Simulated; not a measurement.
# Convergence of TiAl2 with the k-point mesh

These are results of an electronic-structure code, DFT PBE, scalar-relativistic, plane waves, PAW, not measurements.

```xyz
6
Lattice="1.9868 -5.9692 0.0021 2.0411 5.9870 0.0551 0.0583 0.0176 4.1239" Properties=species:S:1:pos:R:3 pbc="T T T"
Ti    2.0270   -1.7592    0.0320
Ti    2.0157    1.7806    0.0652
Al    0.0397    0.0047    0.0774
Al    2.0096   -3.8601    2.1060
Al    2.0332    4.0241    2.1326
Al    2.0135    0.0118    2.0348
```

The plane-wave cutoff is 420 eV and the occupation rule is Gaussian smearing, 0.1 eV. The spin treatment is unpolarised.

The atoms are held and the k-point mesh is swept. Energies are extrapolated to zero smearing and count from the reference run, 8×8×8. The cell was strained and its atoms displaced at random, so that forces don't vanish. The meshes are Γ-centred. Pressure is positive in compression.

Times are rough; the reference took 96 s on 1 thread of Intel(R) Xeon(R) Processor @ 2.50GHz (Skylake/Cascade Lake), on a shared host, peak memory 0.75 GiB.

Question: Tried: 1×1×1, 2×2×2, 4×4×2, 4×4×4, 6×6×6, 8×8×8. From which k-point mesh on does the energy per atom stay within 100, 10 and 1 meV of the reference?

Answer: 2×2×2 for 100 meV, 4×4×4 for 10 meV, none but the reference for 1 meV. The reference itself isn't shown to be converged. At 4×4×4, where the energy is within 10 meV, force components still miss by up to 0.071 eV/Å, where the largest force is 1.265 eV/Å.

| mesh | ΔE (meV/atom) | P (GPa) | largest change of a force component (eV/Å) | irreducible points | wall time (s) |
| --- | --- | --- | --- | --- | --- |
| 1×1×1 | 862 | -1.31 | 2.902 | 1 | 2.4 |
| 2×2×2 | 70.8 | -2.29 | 0.420 | 8 | 3.8 |
| 4×4×2 | 30.0 | -2.42 | 0.103 | 20 | 8.1 |
| 4×4×4 | 2.63 | -2.37 | 0.071 | 36 | 14 |
| 6×6×6 | 1.16 | -2.38 | 0.027 | 112 | 42 |
| 8×8×8 | 0.00 | -2.40 | 0.000 | 260 | 96 |

7 further runs of this set didn't finish or converge.